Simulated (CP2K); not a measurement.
# GaN (Fm-3m) in CP2K: notebook

One crystal, GaN, is run at these levels: PBE, LDA, PBEsol, r2SCAN, TB-mBJ; tasks: band structure.

Program: CP2K 2026.2. These are calculated values, not measurements. Logs are shortened: lines on timing, memory, paths and dates and some standing lists are left out, and cuts for length are marked.

### 1 The crystal as given

It takes space group Fm-3m (No. 225, cubic). The conventional cell has a = 4.270 Å, b = 4.270 Å, c = 4.270 Å, α = 90.00°, β = 90.00°, γ = 90.00°. Around Ga (site symmetry m-3m) lie 6 N at 2.14 Å. N (site symmetry m-3m) has 6 Ga at 2.14 Å as nearest neighbours.

Measurements of this composition are mostly on another form, of space group No. 186.

### 2 Band structure, PBE

gan_bands.inp reads:

```
&GLOBAL
  PROJECT gan_bands
  RUN_TYPE ENERGY_FORCE
  PRINT_LEVEL LOW
&END GLOBAL
&FORCE_EVAL
  METHOD QS
  STRESS_TENSOR ANALYTICAL
  &DFT
    BASIS_SET_FILE_NAME BASIS_MOLOPT_UZH
    POTENTIAL_FILE_NAME POTENTIAL_UZH
    &MGRID
      CUTOFF 450
      REL_CUTOFF 60
      NGRIDS 5
    &END MGRID
    &QS
      METHOD GPW
      EPS_DEFAULT 1.0E-10
    &END QS
    &KPOINTS
      SCHEME MONKHORST-PACK 11 11 11
      GAMMA_CENTERED T
      SYMMETRY T
      SYMMETRY_BACKEND SPGLIB
    &END KPOINTS
    &SCF
      SCF_GUESS ATOMIC
      EPS_SCF 1.0E-6
      MAX_SCF 100
      ADDED_MOS 10
      CHOLESKY OFF
      EPS_EIGVAL 1.0E-7
      &DIAGONALIZATION ON
        ALGORITHM STANDARD
      &END DIAGONALIZATION
      &MIXING ON
        METHOD BROYDEN_MIXING
        ALPHA 0.4
        BETA 1.5
        NBUFFER 8
      &END MIXING
      &SMEAR ON
        METHOD FERMI_DIRAC
        ELECTRONIC_TEMPERATURE 1160.45
      &END SMEAR
    &END SCF
    &XC
      &XC_FUNCTIONAL
        &GGA_X_PBE
        &END GGA_X_PBE
        &GGA_C_PBE
        &END GGA_C_PBE
      &END XC_FUNCTIONAL
    &END XC
    &PRINT
      &KPOINTS ON
      &END KPOINTS
      &MULLIKEN ON
      &END MULLIKEN
      &MO ON
        ENERGIES T
        OCCUPATION_NUMBERS T
        &EACH
          QS_SCF 0
        &END EACH
        ADD_LAST NUMERIC
      &END MO
      &BAND_STRUCTURE
        FILE_NAME bands.bs
        ADDED_MOS 6
        &KPOINT_SET
          UNITS B_VECTOR
          NPOINTS 6
          SPECIAL_POINT GAMMA 0.00000000 0.00000000 0.00000000
          SPECIAL_POINT X 0.50000000 0.00000000 0.50000000
          SPECIAL_POINT W 0.50000000 0.25000000 0.75000000
          SPECIAL_POINT K 0.37500000 0.37500000 0.75000000
          SPECIAL_POINT GAMMA 0.00000000 0.00000000 0.00000000
          SPECIAL_POINT L 0.50000000 0.50000000 0.50000000
          SPECIAL_POINT U 0.62500000 0.25000000 0.62500000
          SPECIAL_POINT W 0.50000000 0.25000000 0.75000000
          SPECIAL_POINT L 0.50000000 0.50000000 0.50000000
          SPECIAL_POINT K 0.37500000 0.37500000 0.75000000
        &END KPOINT_SET
        &KPOINT_SET
          UNITS B_VECTOR
          NPOINTS 6
          SPECIAL_POINT U 0.62500000 0.25000000 0.62500000
          SPECIAL_POINT X 0.50000000 0.00000000 0.50000000
        &END KPOINT_SET
      &END BAND_STRUCTURE
    &END PRINT
  &END DFT
  &SUBSYS
    &CELL
      A 3.0196782959 0.0000000000 0.0000000000
      B 1.5098391479 2.6151181155 0.0000000000
      C 1.5098391479 0.8717060385 2.4655570041
      PERIODIC XYZ
    &END CELL
    &COORD
      SCALED
      Ga  0.0000000000 0.0000000000 0.0000000000
      N   0.5000000000 0.5000000000 0.5000000000
    &END COORD
    &KIND Ga
      BASIS_SET TZVP-MOLOPT-PBE-GTH-q13
      POTENTIAL GTH-PBE-q13
    &END KIND
    &KIND N
      BASIS_SET TZVP-MOLOPT-PBE-GTH-q5
      POTENTIAL GTH-PBE-q5
    &END KIND
    &PRINT
      &ATOMIC_COORDINATES ON
      &END ATOMIC_COORDINATES
      &CELL ON
      &END CELL
    &END PRINT
  &END SUBSYS
  &PRINT
    &FORCES ON
    &END FORCES
    &STRESS_TENSOR ON
    &END STRESS_TENSOR
  &END PRINT
&END FORCE_EVAL
```

Potentials or basis: POTENTIAL_UZH Ga GTH-PBE-q13, N GTH-PBE-q5; TZVP-MOLOPT-PBE-GTH basis.

Launch:

```
$ OMP_NUM_THREADS=1 cp2k.psmp -i gan_bands.inp -o gan_bands.out
```

gan_bands.out:

```text

 CP2K| version string:                                       CP2K version 2026.2
 CP2K| Input file name                                             gan_bands.inp

 GLOBAL| Force Environment number                                              1
 GLOBAL| Basis set file name                                    BASIS_MOLOPT_UZH
 GLOBAL| Potential file name                                       POTENTIAL_UZH
 GLOBAL| MM Potential file name                                     MM_POTENTIAL
 GLOBAL| Coordinate file name                                      __STD_INPUT__
 GLOBAL| Method name                                                        CP2K
 GLOBAL| Project name                                                  gan_bands
 GLOBAL| Run type                                                   ENERGY_FORCE
 GLOBAL| FFT library                                                       FFTW3
[... 6 lines left out ...]
 GLOBAL| Total number of message passing processes                             1
 GLOBAL| Number of threads for this process                                    1
 GLOBAL| CPU model name                          AMD EPYC 7R43 64-Core Processor

 CELL| Volume [angstrom^3]:                                            19.470049
 CELL| Vector a [angstrom]:       3.020     0.000     0.000   |a| =     3.019678
 CELL| Vector b [angstrom]:       1.510     2.615     0.000   |b| =     3.019678
 CELL| Vector c [angstrom]:       1.510     0.872     2.466   |c| =     3.019678
 CELL| Angle (b,c), alpha [degree]:                                    60.000000
 CELL| Angle (a,c), beta  [degree]:                                    60.000000
 CELL| Angle (a,b), gamma [degree]:                                    60.000000
 CELL| Numerically orthorhombic:                                              NO
 CELL| Periodicity                                                           XYZ

 CELL_REF| Volume [angstrom^3]:                                        19.470049
 CELL_REF| Vector a [angstrom     3.020     0.000     0.000   |a| =     3.019678
 CELL_REF| Vector b [angstrom     1.510     2.615     0.000   |b| =     3.019678
 CELL_REF| Vector c [angstrom     1.510     0.872     2.466   |c| =     3.019678
 CELL_REF| Angle (b,c), alpha [degree]:                                60.000000
 CELL_REF| Angle (a,c), beta  [degree]:                                60.000000
 CELL_REF| Angle (a,b), gamma [degree]:                                60.000000
 CELL_REF| Numerically orthorhombic:                                          NO
 CELL_REF| Periodicity                                                       XYZ
[... 9 lines left out ...]
 TOTAL NUMBERS AND MAXIMUM NUMBERS

  Total number of            - Atomic kinds:                                   2
                             - Atoms:                                          2
                             - Shell sets:                                     2
                             - Shells:                                        17
                             - Primitive Cartesian functions:                 11
                             - Cartesian basis functions:                     58
                             - Spherical basis functions:                     51

  Maximum angular momentum of- Orbital basis functions:                        3
                             - Local part of the GTH pseudopotential:          2
                             - Non-local part of the GTH pseudopotential:      4

 MODULE QUICKSTEP: ATOMIC COORDINATES IN ANGSTROM

   Atom Kind Element         X             Y             Z       Z(eff)     Mass
      1    1 Ga   31      0.000000      0.000000      0.000000  13.0000  69.7230
      2    2 N     7      3.019678      1.743412      1.232779   5.0000  14.0067

 SCF PARAMETERS         Density guess:                                    ATOMIC
                        --------------------------------------------------------
                        max_scf:                                             100
[... 7 lines left out ...]
                        --------------------------------------------------------
                        level_shift [a.u.]:                             0.000000
                        added MOs                                        10    0
                        --------------------------------------------------------
                        Mixing method:                            BROYDEN_MIXING
                                                charge density mixing in g-space
                        --------------------------------------------------------
                        Smear method:                                FERMI_DIRAC
                        Electronic temperature [K]:                       1160.5
                        Electronic temperature [a.u.]:                  3.67E-03
                        Accuracy threshold:                             1.00E-10
                        --------------------------------------------------------
[... 18 lines left out ...]
 BRILLOUIN|     4           0.01803       -0.45455       -0.45455       -0.18182
 BRILLOUIN|     5           0.01803       -0.45455       -0.45455       -0.09091
 BRILLOUIN|     6           0.00451       -0.45455       -0.45455        0.00000
[... 32 lines left out ...]
 BRILLOUIN|    39           0.01803       -0.36364       -0.27273       -0.27273
 BRILLOUIN|    40           0.03606       -0.36364       -0.27273       -0.18182
 [... further k-points ...]
 *******************************************************************************

 Extrapolation method: initial_guess

 Number of electrons:                                                         18
 Number of occupied orbitals:                                                  9
 Number of molecular orbitals:                                                19

 Number of orbital functions:                                                 51
 Number of independent orbital functions:                                     51

 SCF WAVEFUNCTION OPTIMIZATION

  Step     Update method      Time    Convergence         Total energy    Change
  ------------------------------------------------------------------------------
     1 NoMix/Diag. 0.40E+00   14.9     1.57785463       -84.7886016152 -8.48E+01
     2 Broy./Diag. 0.40E+00   10.9     0.13103338       -83.5188005279  1.27E+00
     3 Broy./Diag. 0.40E+00   11.1     0.11448767       -84.3357661184 -8.17E-01
     4 Broy./Diag. 0.40E+00   10.8     0.02319736       -84.6038722230 -2.68E-01
     5 Broy./Diag. 0.40E+00   10.8     0.00569890       -84.5510696022  5.28E-02
     6 Broy./Diag. 0.40E+00   11.3     0.00240646       -84.5464863407  4.58E-03
     7 Broy./Diag. 0.40E+00   11.4     0.00028733       -84.5449602119  1.53E-03
     8 Broy./Diag. 0.40E+00   11.5     0.00011336       -84.5453314867 -3.71E-04
     9 Broy./Diag. 0.40E+00   11.5     0.00004256       -84.5455611989 -2.30E-04
    10 Broy./Diag. 0.40E+00   10.5     0.00002322       -84.5455099166  5.13E-05
    11 Broy./Diag. 0.40E+00   11.7     0.00000415       -84.5454859091  2.40E-05
    12 Broy./Diag. 0.40E+00   10.5     0.00000081       -84.5454832727  2.64E-06

  *** SCF run converged in    12 steps ***

  Electronic density on regular grids:        -17.9999999642        0.0000000358
  Core density on regular grids:               17.9999999988       -0.0000000012
  Total charge density on r-space grids:        0.0000000346
  Total charge density g-space grids:           0.0000000346

  Overlap energy of the core charge distribution:               0.00000000010016
  Self energy of the core charge distribution:               -122.14139270774831
  Core Hamiltonian energy:                                     36.66555799021746
  Hartree energy:                                              13.75914260779288
  Exchange-correlation energy:                                -12.82872646633313
  Electronic entropic energy:                                  -0.00006469689571
  Fermi energy:                                                 0.31857988874462

  Total energy:                                               -84.54548327273548
  Total energy (extrapolated to T->0):                        -84.54545092428762

 MO| EIGENVALUES AND OCCUPATION NUMBERS FOR K POINT 1
 MO|
 MO|  Index      Eigenvalue [a.u.]        Eigenvalue [eV]             Occupation
 MO|      1              -0.221225              -6.019828               2.000000
 MO|      2              -0.218061              -5.933739               2.000000
 MO|      3              -0.218061              -5.933736               2.000000
 MO|      4              -0.212484              -5.781985               2.000000
 MO|      5              -0.205359              -5.588100               2.000000
 MO|      6              -0.205359              -5.588095               2.000000
[... 336 lines left out ...]
 MO|     18               1.342540              36.532361               0.000000
 MO|     19               1.401400              38.134045               0.000000
 MO| Sum:                                                              18.000000
 MO| E(Fermi):            0.318580 a.u.          8.669000 eV

 [... the levels of further k-points ...]

 !-----------------------------------------------------------------------------!
                     Mulliken Population Analysis

 #  Atom  Element  Kind  Atomic population                           Net charge
       1     Ga       1         11.306293                              1.693707
       2     N        2          6.693707                             -1.693707
 # Total charge                             18.000000                  0.000000

 !-----------------------------------------------------------------------------!

 KPOINTS| Band Structure Calculation
 KPOINTS| Number of k-point sets                                               2
 KPOINTS| Number of added MOs/bands                                            6
 KPOINTS| Number of k-points in set    1                                      55
 KPOINTS| In units of b-vector [2pi/Bohr]
 KPOINTS| Special point     1       GAMMA     0.000000     0.000000     0.000000
 KPOINTS| Special point     2           X     0.500000     0.000000     0.500000
 KPOINTS| Special point     3           W     0.500000     0.250000     0.750000
 KPOINTS| Special point     4           K     0.375000     0.375000     0.750000
 KPOINTS| Special point     5       GAMMA     0.000000     0.000000     0.000000
 KPOINTS| Special point     6           L     0.500000     0.500000     0.500000
 KPOINTS| Special point     7           U     0.625000     0.250000     0.625000
 KPOINTS| Special point     8           W     0.500000     0.250000     0.750000
 KPOINTS| Special point     9           L     0.500000     0.500000     0.500000
 KPOINTS| Special point    10           K     0.375000     0.375000     0.750000
 KPOINTS| Number of k-points in set    2                                       7
 KPOINTS| In units of b-vector [2pi/Bohr]
 KPOINTS| Special point     1           U     0.625000     0.250000     0.625000
 KPOINTS| Special point     2           X     0.500000     0.000000     0.500000

 ENERGY| Total FORCE_EVAL ( QS ) energy [hartree]            -84.545482603969148

 FORCES| Atomic forces [hartree/bohr]
 FORCES|   Atom     x               y               z               |f|
 FORCES|      1 -1.45804248E-14 -1.25427244E-14 -5.61579169E-15   2.00361134E-14
 FORCES|      2  1.23482743E-14 -4.28701161E-15 -1.29860679E-14   1.84254256E-14
 FORCES| Sum    -2.23215050E-15 -1.68297360E-14 -1.86018596E-14
 FORCES| Total atomic force                                       2.51843541E-14

 STRESS| Analytical stress tensor [bar]
 STRESS|                        x                   y                   z
 STRESS|      x        2.51584737049E+04   8.69237312476E+02   6.14847892258E+02
 STRESS|      y        8.69237312476E+02   2.41620094676E+04   3.56945174472E+02
 STRESS|      z        6.14847892258E+02   3.56945174472E+02   2.39059058913E+04
 STRESS| 1/3 Trace                                             2.44087963546E+04
 STRESS| Determinant                                           1.45018841324E+13

 STRESS| Eigenvectors and eigenvalues of the analytical stress tensor [bar]
 STRESS|                        1                   2                   3
 STRESS| Eigenvalues   2.36541116945E+04   2.36584113465E+04   2.59138660227E+04
 STRESS|      x          -0.221304217685     -0.534648535593      0.815582850864
 STRESS|      y          -0.278146182787      0.836186060476      0.472681259695
 STRESS|      z           0.934697354354      0.122244900323      0.333761951260
```

It took 2.7 min on 1 thread of AMD EPYC 7R43 (Zen 3), shared host; peak memory 0.39 GiB.

What came out:

* Free energy: -2300.5996 eV
* Pressure: 2.4 GPa
* Band gap on the k mesh: 0.47 eV, indirect (least direct gap 2.37 eV)
* Band gap along the path: 0.32 eV, indirect (least direct gap 2.37 eV)
* Mulliken charges: Ga +1.69; N -1.69 e

Levels at the corners of the path, in eV from the valence-band top:
```
point  band 6  band 7  band 8  band 9  band 10  band 11  band 12  band 13
    Γ  -14.02   -0.52   -0.52   -0.52     1.85    14.85    14.85    14.85
    X  -11.12   -6.96   -2.98   -2.98     0.32     7.96    11.58    14.02
    W  -11.34   -5.22   -5.22   -4.60     4.84     9.53    10.17    10.17
    K  -11.51   -6.01   -5.67   -2.08     2.94     8.83    10.90    12.17
    Γ  -14.02   -0.52   -0.52   -0.52     1.85    14.85    14.85    14.85
    L  -13.89   -8.15   -0.17   -0.17     4.52     8.85     8.85     8.94
    U  -11.51   -6.01   -5.67   -2.08     2.94     8.83    10.90    12.17
    W  -11.34   -5.22   -5.22   -4.60     4.84     9.53    10.17    10.17
    L  -13.89   -8.15   -0.17   -0.17     4.52     8.85     8.85     8.94
    K  -11.51   -6.01   -5.67   -2.08     2.94     8.83    10.90    12.17
    U  -11.51   -6.01   -5.67   -2.08     2.94     8.83    10.90    12.17
    X  -11.12   -6.96   -2.98   -2.98     0.32     7.96    11.58    14.02
```

Caveat: Mulliken charges move with the basis; the mesh misses the band edges, which the band path finds closer together; the basis of atomic orbitals isn't converged, which shifts pressures, moduli and gaps; the run breaks the cell's symmetry a little.

### 3 Band structure, LDA

gan_bands.inp, as its differences from that of step 2:

```diff
@@ -10,3 +10,3 @@
     BASIS_SET_FILE_NAME BASIS_MOLOPT_UZH
-    POTENTIAL_FILE_NAME POTENTIAL_UZH
+    POTENTIAL_FILE_NAME GTH_POTENTIALS
     &MGRID
@@ -18,3 +18,3 @@
       METHOD GPW
-      EPS_DEFAULT 1.0E-10
+      EPS_DEFAULT 1.0E-9
     &END QS
@@ -44,3 +44,3 @@
         METHOD FERMI_DIRAC
-        ELECTRONIC_TEMPERATURE 1160.45
+        ELECTRONIC_TEMPERATURE [K] 580.226
       &END SMEAR
@@ -49,6 +49,6 @@
       &XC_FUNCTIONAL
-        &GGA_X_PBE
-        &END GGA_X_PBE
-        &GGA_C_PBE
-        &END GGA_C_PBE
+        &LDA_X
+        &END LDA_X
+        &LDA_C_PW
+        &END LDA_C_PW
       &END XC_FUNCTIONAL
@@ -73,3 +73,3 @@
           UNITS B_VECTOR
-          NPOINTS 6
+          NPOINTS 10
           SPECIAL_POINT GAMMA 0.00000000 0.00000000 0.00000000
@@ -87,3 +87,3 @@
           UNITS B_VECTOR
-          NPOINTS 6
+          NPOINTS 10
           SPECIAL_POINT U 0.62500000 0.25000000 0.62500000
@@ -108,3 +108,3 @@
       BASIS_SET TZVP-MOLOPT-PBE-GTH-q13
-      POTENTIAL GTH-PBE-q13
+      POTENTIAL GTH-PADE-q13
     &END KIND
@@ -112,3 +112,3 @@
       BASIS_SET TZVP-MOLOPT-PBE-GTH-q5
-      POTENTIAL GTH-PBE-q5
+      POTENTIAL GTH-PADE-q5
     &END KIND
```

Potentials or basis: GTH_POTENTIALS Ga GTH-PADE-q13, N GTH-PADE-q5; TZVP-MOLOPT-PBE-GTH basis.

Launch:

```
$ OMP_NUM_THREADS=1 cp2k.psmp -i gan_bands.inp -o gan_bands.out
```

Wall time 2.2 min (1 thread of AMD EPYC 7R43 (Zen 3), shared host); peak memory 0.37 GiB.

The run converged. Its results:

```
Free energy             : -2299.1834 eV
Pressure                : -10.4 GPa
Band gap on the k mesh  : 0.22 eV, indirect (least direct gap 2.40 eV)
Band gap along the path : 0.07 eV, indirect (least direct gap 2.40 eV)
Mulliken charges        : Ga +1.77; N -1.77 e
```

Levels at the corners of the path, in eV from the valence-band top:
```tsv
point	band 6	band 7	band 8	band 9	band 10	band 11	band 12	band 13
Γ	-13.96	-0.56	-0.56	-0.56	1.84	14.85	14.85	14.85
X	-10.92	-7.04	-3.04	-3.04	0.07	7.95	11.40	13.74
W	-11.13	-5.29	-5.29	-4.75	4.67	9.32	10.05	10.05
K	-11.32	-6.08	-5.79	-2.12	2.74	8.74	10.75	11.91
Γ	-13.96	-0.56	-0.56	-0.56	1.84	14.85	14.85	14.85
L	-13.83	-8.26	-0.16	-0.16	4.46	8.61	8.61	8.73
U	-11.32	-6.08	-5.79	-2.12	2.74	8.74	10.74	11.91
W	-11.13	-5.29	-5.29	-4.75	4.67	9.32	10.05	10.05
L	-13.83	-8.26	-0.16	-0.16	4.46	8.61	8.61	8.73
K	-11.32	-6.08	-5.79	-2.12	2.74	8.74	10.75	11.91
U	-11.32	-6.08	-5.79	-2.12	2.74	8.74	10.74	11.91
X	-10.92	-7.04	-3.04	-3.04	0.07	7.95	11.40	13.74
```

Caveat: Mulliken charges move with the basis; the mesh misses the band edges, which the band path finds closer together; the basis of atomic orbitals isn't converged, which shifts pressures, moduli and gaps. A hybrid or GW would open this gap; LDA tends to underestimate it.

[end of part 1 of 2]
